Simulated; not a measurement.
# GaN: moving N off its site

GaN, F-43m, a = 4.507 Å (as given, not relaxed at this level: -1.2 GPa). This isn't the usual stable structure of the compound. The program: r2SCAN, PAW, 500 eV, Γ-centred 10×10×10 mesh on 2 atoms, Gaussian smearing 0.05 eV; no spin polarisation.

```
CELL_PARAMETERS angstrom
0.00000 2.25350 2.25350
2.25350 0.00000 2.25350
2.25350 2.25350 0.00000
ATOMIC_POSITIONS crystal
Ga 0.00000 0.00000 0.00000
N 0.75000 0.75000 0.75000
```

Atom 2 (N) moves by x along the unit vector (0.707, 0.707, 0.000), with its periodic images; all else is held. y is the free energy of the cell over the start, F the force along the path summed over the moved atoms. Symmetry makes y even in x.

| x (Å) | y (meV) | F (eV/Å) |
| --- | --- | --- |
| -0.3000 | ? | ? |
| -0.1500 | 144.0 | 1.95 |
| 0.0000 | 0.0 | 0.00 |
| 0.0375 | 8.8 | -0.47 |
| 0.0750 | 35.5 | -0.95 |
| 0.1125 | 80.3 | -1.44 |
| 0.1875 | 227.3 | -2.49 |
| 0.2250 | 331.4 | -3.06 |
| 0.2625 | 457.5 | -3.67 |

Q: Fit y = c2 x² + c4 x⁴ to the energies of the other rows, give the force constant, and predict energy and force of the missing row.

A: Least squares on the rows shown. y = 6283.6 x² + 5169.0 x⁴. The force constant is 2 c2 = 12.6 eV/Å² (for all images moving together, not for a lone atom). With two atoms in a cubic cell this is the optical mode at Γ without the LO field: ω = 521.5 √(2 c2/μ) = 541 cm⁻¹ for μ = 11.66 u. The force −dy/dx at the missing row is 4.33 eV/Å (computed 4.33). At x = -0.3000 the fit asked for gives 607.4 meV. The run gave 607.3 meV, so the fit is 0.1 meV too high, a small miss on the scale of the series.

Cost: 8 of the runs behind this (r2SCAN single point; inputs of 2 atoms) took 3.4 to 11 s of wall time each (median 11 s), on one thread of Intel Xeon Platinum 8488C (Sapphire Rapids). Launch command: `dft run input.yaml --threads 1 --pin off --max-ram 2560MiB --backend cpu --events-out ev --progress --plain --runs-dir out`. The hosts were shared with other jobs. The program was a development build.
